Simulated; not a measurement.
## Deforming LiPd

```
CELL_PARAMETERS angstrom
2.76700 0.00000 0.00000
-1.38350 2.39629 0.00000
0.00000 0.00000 4.14900
ATOMIC_POSITIONS crystal
Li 0.66667 0.33333 0.00000
Pd 0.00000 0.00000 0.50000
```

Atom numbers follow the list: Li1, Pd2.

The cell is COD entry 1540314, as deposited and not checked against the literature; nothing was relaxed.

Spin polarisation is left out, and whether a magnetic state lies lower isn't shown here.

Computed with DFT, PBE, all-electron LAPW, scalar-relativistic.

Numerical set-up: a Γ-centred 14×14×8 k mesh, Fermi–Dirac smearing of 0.05 eV, basis error target 0.25 meV/atom, no spin polarisation.

The unchanged cell is at 2.32 GPa, so energy changes include a term −P ΔV where the volume moves.

In a metal, stresses and small energies carry noise from the k mesh.

x, y and z are the Cartesian axes of the cell as listed; fractional coordinates follow a strain, and an engineering shear is twice the off-diagonal strain component.

(1) One change gave: energy change +8 meV/atom; stress change (xx, yy, zz, yz, xz, xy) 0.12, 0.42, 0.27, -0.92, -0.93, -2.49 GPa, compression positive; change of the force on Pd2 (0.041, -0.002, -0.011) eV/Å. Which change was it?
A. equal xy, yz and zx engineering shear strains of +4 %
B. xy engineering shear strain of -1.5 %
C. atom 1 (Li) moved by (0.0462, 0.0462, 0.0462) Å

Results:

(1) A. For xy engineering shear strain of -1.5 %: energy change under 1 meV/atom; stress change (xx, yy, zz, yz, xz, xy) 0.02, 0.06, -0.01, 0.00, 0.00, 0.92 GPa, compression positive; change of the force on Pd2 (-0.021, 0.000, 0.000) eV/Å. For atom 1 (Li) moved by (0.0462, 0.0462, 0.0462) Å: energy change +3 meV/atom; stress change (xx, yy, zz, yz, xz, xy) -0.32, 0.42, 0.17, 0.06, 0.05, -0.37 GPa, compression positive; change of the force on Li1 (-0.036, -0.041, -0.182) eV/Å.

Timing: 4 timed runs behind this (inputs of 2 atoms) took 78 s to 2 min of wall time each, on one thread of Arm Neoverse N1 (where recorded). Some hosts were shared with other jobs. The program was a development build.
